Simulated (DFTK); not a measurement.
# Mg2Ge (Fm-3m) in DFTK: equation of state

Aim: energy against volume of Mg2Ge in PBEsol, for its equilibrium volume and stiffness.

All numbers are computed with DFTK 0.8.2; they aren't measurements. Logs are shortened: lines on timing, memory, paths and dates and some standing lists are left out, and cuts for length are marked.

## Step 1: Starting point

The structure is cubic, space group Fm-3m (No. 225). The conventional cell has a = 6.378 Å, b = 6.378 Å, c = 6.378 Å, α = 90.00°, β = 90.00°, γ = 90.00°. Around Ge (site symmetry m-3m) lie 8 Mg at 2.76 Å. Mg (site symmetry -43m) has 4 Ge at 2.76 Å as nearest neighbours.

## Step 2: Equation of state, PBEsol

run.jl reads:

```julia
using DFTK
using PseudoPotentialData
using Unitful, UnitfulAtomic
using LinearAlgebra, Printf
include("save.jl")
disable_threading()

# lattice vectors are the columns
lattice = austrip(1u"Å") * [           0.0          3.189          3.189;
                    3.189            0.0          3.189;
                    3.189          3.189            0.0]
symbols   = [:Ge, :Mg, :Mg]
positions = [[0.0, 0.0, 0.0],
             [0.75, 0.75, 0.75],
             [0.25, 0.25, 0.25]]
pseudopotentials = PseudoFamily("dojo.nc.sr.pbesol.v0_4_1.standard.upf")
elements = Dict(s => ElementPsp(s, pseudopotentials) for s in unique(symbols))
atoms    = [elements[s] for s in symbols]

build_model(lattice, positions; symmetries=true) =
    model_DFT(lattice, atoms, positions;
              functionals=PBEsol(),
              temperature=austrip(0.05u"eV"),
              smearing=Smearing.FermiDirac(),
              symmetries)
Ecut  = 42.0  # hartree
kgrid = [7, 7, 7]
tol   = 1e-6
to_GPa = ustrip(uconvert(u"GPa", 1u"hartree/bohr^3"))

results["points"] = []
for scale in [0.94, 0.96, 0.98, 1.0, 1.02, 1.04, 1.06]
    println("\n=== scale = ", scale)
    model = build_model(cbrt(scale) * lattice, positions)
    basis = PlaneWaveBasis(model; Ecut, kgrid)
    t0 = time()
    scfres = self_consistent_field(basis;
                                   tol,
                                   nbandsalg=AdaptiveBands(model; n_bands_converge=22))
    seconds = time() - t0
    @printf "SCF: %d iterations, %.1f s\n" scfres.n_iter seconds
    forces = compute_forces_cart(scfres)
    stress = compute_stresses_cart(scfres)
    @printf "V = %.5f Å^3  F = %.8f Ha  max force = %.5f eV/Å  p = %.4f GPa\n" ustrip(auconvert(u"Å^3", model.unit_cell_volume)) scfres.energies.total ustrip(auconvert(u"eV/Å", maximum(norm, forces))) (-tr(stress) / 3 * to_GPa)
    push!(results["points"], save_scf!(scfres; forces, stress, d=Dict{String,Any}("seconds" => seconds, "n_matvec" => get(scfres, :n_matvec, 0))))
end

# third-order Birch-Murnaghan fit in x = V^(-2/3)
V = [0.94, 0.96, 0.98, 1.0, 1.02, 1.04, 1.06] * abs(det(lattice))
E = [p["total"] for p in results["points"]]
x = V .^ (-2 / 3)
c = [x .^ 0 x x .^ 2 x .^ 3] \ E
Δ = c[3]^2 - 3c[2] * c[4]
if Δ > 0
    x0 = (-c[3] + sqrt(Δ)) / 3c[4]
    B0 = 4 / 9 * x0^(7 / 2) * (2c[3] + 6c[4] * x0)
    @printf "V0 = %.4f Å^3  B0 = %.2f GPa\n" ustrip(auconvert(u"Å^3", x0^(-3 / 2))) B0 * to_GPa
end
```

Potentials or basis: dojo.nc.sr.pbesol.v0_4_1.standard.upf (PBEsol).

Launch:

```sh
$ julia --threads=1 run.jl  # save.jl only writes the numbers to a file and isn't shown; printed stress counts tension as positive; times include loading and compiling
```

What it wrote:

```text
=== scale = 0.94
n     Energy            log10(ΔE)   log10(Δρ)   Diag   Δtime
---   ---------------   ---------   ---------   ----   ------
  1   -207.8288216261                   -0.88    5.0    31.4s
  2   -207.8407112236       -1.92       -1.45    1.1    13.4s
  3   -207.8423432915       -2.79       -1.82    2.8    18.9s
  4   -207.8423906138       -4.32       -2.23    1.1    12.8s
  5   -207.8423964442       -5.23       -2.95    2.3    14.9s
  6   -207.8423971607       -6.14       -3.09    2.4    18.4s
  7   -207.8423972592       -7.01       -3.80    1.1    13.4s
  8   -207.8423972688       -8.02       -4.21    2.4    16.8s
  9   -207.8423972694       -9.20       -4.58    1.5    13.7s
 10   -207.8423972696       -9.68       -5.04    2.4    15.8s
[... 72 further cycles ...]
  4   -207.8421194538       -4.30       -2.10    1.1    13.6s
  5   -207.8421280289       -5.07       -2.78    1.5    12.2s
  6   -207.8421291349       -5.96       -2.89    2.6    18.8s
  7   -207.8421293794       -6.61       -3.61    1.1    13.7s
  8   -207.8421294075       -7.55       -4.24    2.2    16.5s
  9   -207.8421294088       -8.88       -4.60    2.2    18.5s
 10   -207.8421294089       -9.97       -4.81    1.2    14.1s
 11   -207.8421294089      -10.38       -5.16    1.2    14.3s
 12   -207.8421294090      -10.79       -5.49    2.2    16.8s
 13   -207.8421294090      -11.57       -6.11    1.2    14.9s
SCF: 13 iterations, 216.3 s
V = 68.75423 Å^3  F = -207.84212941 Ha  max force = 0.00000 eV/Å  p = -2.9841 GPa
V0 = 64.4782 Å^3  B0 = 52.67 GPa
```

Run time: 47 min. Hardware: 1 thread of Intel Xeon Platinum 8259CL at 2.50GHz (Skylake/Cascade Lake), shared host; peak memory 2.1 GiB.

What came out:

| Quantity | Value |
| --- | --- |
| Equilibrium volume | 21.49 Å³/atom |
| Bulk modulus | 53 GPa |
| Pressure derivative of the bulk modulus | 4.1 |

Energy against volume, from the lowest point:
```csv
volume (Å³/atom),energy (meV/atom)
20.324,11.37
20.756,4.28
21.188,0.60
21.621,0.00
22.053,2.18
22.486,6.86
22.918,13.80
```

## Step 3: Single point, PBEsol, 20.32 Å³/atom (volume scaled by 0.94)

run.jl is that of step 2.

Potentials or basis: dojo.nc.sr.pbesol.v0_4_1.standard.upf (PBEsol).

Launch:

```sh
$ julia --threads=1 run.jl  # one pass of the loop, scale = 0.94; save.jl only writes the numbers to a file and isn't shown; printed stress counts tension as positive; times include loading and compiling
```

It took 3.4 min on 1 thread of Intel Xeon Platinum 8259CL at 2.50GHz (Skylake/Cascade Lake), shared host.

It converged, with:

```
Free energy            : -5655.6798 eV
Pressure               : 3.3 GPa
Band gap on the k mesh : 0.17 eV, indirect (least direct gap 1.33 eV)
```

Caveat: an odd mesh through Γ misses points on the zone boundary, where band edges often lie.

## Step 4: Single point, PBEsol, 20.76 Å³/atom (volume scaled by 0.96)

run.jl is that of step 3.

Launch:

```sh
$ julia --threads=1 run.jl  # one pass of the loop, scale = 0.96; save.jl only writes the numbers to a file and isn't shown; printed stress counts tension as positive; times include loading and compiling
```

It took 3.4 min on 1 thread of Intel Xeon Platinum 8259CL at 2.50GHz (Skylake/Cascade Lake), shared host.

Results (log left out):

```yaml
Free_energy: -5655.7010 eV
Pressure: 1.9 GPa
Band_gap_on_the_k_mesh: 0.18 eV, indirect (least direct gap 1.21 eV)
```

Caveat: an odd mesh through Γ misses points on the zone boundary, where band edges often lie.

## Step 5: Single point, PBEsol, 21.19 Å³/atom (volume scaled by 0.98)

run.jl is that of step 4.

Launch:

```sh
$ julia --threads=1 run.jl  # one pass of the loop, scale = 0.98; save.jl only writes the numbers to a file and isn't shown; printed stress counts tension as positive; times include loading and compiling
```

It took 3.9 min on 1 thread of Intel Xeon Platinum 8259CL at 2.50GHz (Skylake/Cascade Lake), shared host.

Results (log left out):

* Free energy: -5655.7121 eV
* Pressure: 0.8 GPa
* Band gap on the k mesh: 0.20 eV, indirect (least direct gap 1.09 eV)

Caveat: an odd mesh through Γ misses points on the zone boundary, where band edges often lie.

## Step 6: Single point, PBEsol, 21.62 Å³/atom

run.jl is that of step 5.

Potentials or basis: dojo.nc.sr.pbesol.v0_4_1.standard.upf (PBEsol).

Launch:

```sh
$ julia --threads=1 run.jl  # one pass of the loop, scale = 1.0; save.jl only writes the numbers to a file and isn't shown; printed stress counts tension as positive; times include loading and compiling
```

Wall time 4 min (1 thread of Intel Xeon Platinum 8259CL at 2.50GHz (Skylake/Cascade Lake), shared host).

The run converged. Its results:

* Free energy: -5655.7139 eV
* Pressure: -0.3 GPa
* Band gap on the k mesh: 0.22 eV, indirect (least direct gap 0.98 eV)

Caveat: an odd mesh through Γ misses points on the zone boundary, where band edges often lie.

## Step 7: Single point, PBEsol, 22.05 Å³/atom (volume scaled by 1.02)

run.jl is that of step 6.

Launch:

```sh
$ julia --threads=1 run.jl  # one pass of the loop, scale = 1.02; save.jl only writes the numbers to a file and isn't shown; printed stress counts tension as positive; times include loading and compiling
```

Run time: 3.9 min. Hardware: 1 thread of Intel Xeon Platinum 8259CL at 2.50GHz (Skylake/Cascade Lake), shared host.

The run converged. Its results:

```yaml
Free_energy: -5655.7073 eV
Pressure: -1.3 GPa
Band_gap_on_the_k_mesh: 0.23 eV, indirect (least direct gap 0.87 eV)
```

Caveat: an odd mesh through Γ misses points on the zone boundary, where band edges often lie.

## Step 8: Single point, PBEsol, 22.49 Å³/atom (volume scaled by 1.04)

run.jl is that of step 7.

Launch:

```sh
$ julia --threads=1 run.jl  # one pass of the loop, scale = 1.04; save.jl only writes the numbers to a file and isn't shown; printed stress counts tension as positive; times include loading and compiling
```

Run time: 3.7 min. Hardware: 1 thread of Intel Xeon Platinum 8259CL at 2.50GHz (Skylake/Cascade Lake), shared host.

Results (log left out):

| Quantity | Value |
| --- | --- |
| Free energy | -5655.6933 eV |
| Pressure | -2.2 GPa |
| Band gap on the k mesh | 0.25 eV, indirect (least direct gap 0.77 eV) |

Caveat: an odd mesh through Γ misses points on the zone boundary, where band edges often lie.

## Step 9: Single point, PBEsol, 22.92 Å³/atom (volume scaled by 1.06)

run.jl is that of step 8.

Potentials or basis: dojo.nc.sr.pbesol.v0_4_1.standard.upf (PBEsol).

Launch:

```sh
$ julia --threads=1 run.jl  # one pass of the loop, scale = 1.06; save.jl only writes the numbers to a file and isn't shown; printed stress counts tension as positive; times include loading and compiling
```

Run time: 3.6 min. Hardware: 1 thread of Intel Xeon Platinum 8259CL at 2.50GHz (Skylake/Cascade Lake), shared host.

It converged, with:

```
Free energy            : -5655.6725 eV
Pressure               : -3.0 GPa
Band gap on the k mesh : 0.26 eV, indirect (least direct gap 0.67 eV)
```

Caveat: an odd mesh through Γ misses points on the zone boundary, where band edges often lie.
